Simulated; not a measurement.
## In2Au: checking dH/dP = V

Theory: DFT PBE, scalar-relativistic, plane waves, PAW. Settings: 420 eV cutoff, 12×12×12 k-mesh, Gaussian smearing of 0.10 eV, no spin polarisation.

Reference structure (relaxed):

```
In Au
1.0
     0.00000    3.34735    3.34735
     3.34735    0.00000    3.34735
     3.34735    3.34735    0.00000
In Au
2 1
Direct
  0.25000 0.25000 0.25000
  0.75000 0.75000 0.75000
  0.00000 0.00000 0.00000
```

Cell and atoms were relaxed at each target pressure within the start's symmetry (Fm-3m), at zero temperature; other phases can be more stable under pressure. H = E + PV with P the target; E is the free energy at the smearing used, whose derivative the pressure is, per atom and counted from zero pressure.

Spin–orbit coupling is left out, which can shift energies with elements as heavy as these.

```csv
P (GPa),V (Å³/atom),E − E0 (meV),H − H0 (meV)
0,25.004,0.0,0.0
3,23.785,11.0,456.3
8,22.348,58.2,1174.1
15,21.017,151.7,2119.4
30,19.254,392.0,3997.1
60,17.202,950.0,7391.8
```

Task: Thermodynamics gives dH/dP = V along a relaxed path. Integrate V over P by the trapezoid rule and compare with the computed enthalpies.

Result: With 1 eV/Å³ = 160.22 GPa, each step adds the mean volume times ΔP / 160.22:
| P (GPa) | ∫V dP (meV) | H − H0 (meV) | difference (meV) |
| --- | --- | --- | --- |
| 3 | 456.8 | 456.3 | 0.5 |
| 8 | 1176.6 | 1174.1 | 2.5 |
| 15 | 2124.0 | 2119.4 | 4.6 |
| 30 | 4009.1 | 3997.1 | 12.0 |
| 60 | 7422.1 | 7391.8 | 30.4 |

V(P) curves upward, so the trapezoid rule runs high; integrating a smooth curve through the same points puts that excess at about 28.8 meV at 60 GPa, against the 30.4 meV found.

Task: At 60 GPa, how much of the enthalpy change is stored energy and how much is the PV term?

Result: E rises by 950 meV/atom and PV is 60 × 17.202 / 160.22 = 6442 meV/atom, so PV makes 87 % of ΔH. So between rival structures at high pressure a small difference in volume can outweigh the difference in energy: 1 % of this volume is worth 64.4 meV/atom at this pressure.

Task: What bulk modulus do the lowest pressures give?

Result: From the pressures that the runs reached, -3.05 GPa (26.796 Å³) and 2.97 GPa (23.785 Å³), B = −ΔP/Δln V = 6.02 / 0.1192 = 51 GPa, a mean over that range.

Time and hardware: 7 of the runs behind this (inputs of 3 atoms) needed 9 to 35 s of wall time each (median 29 s), on 1 to 2 threads of Arm Neoverse V2 (where recorded). Of these: PBE cell relaxation, 9 s on 2 threads. Some hosts were shared, so the times are rough. The program was a development build.
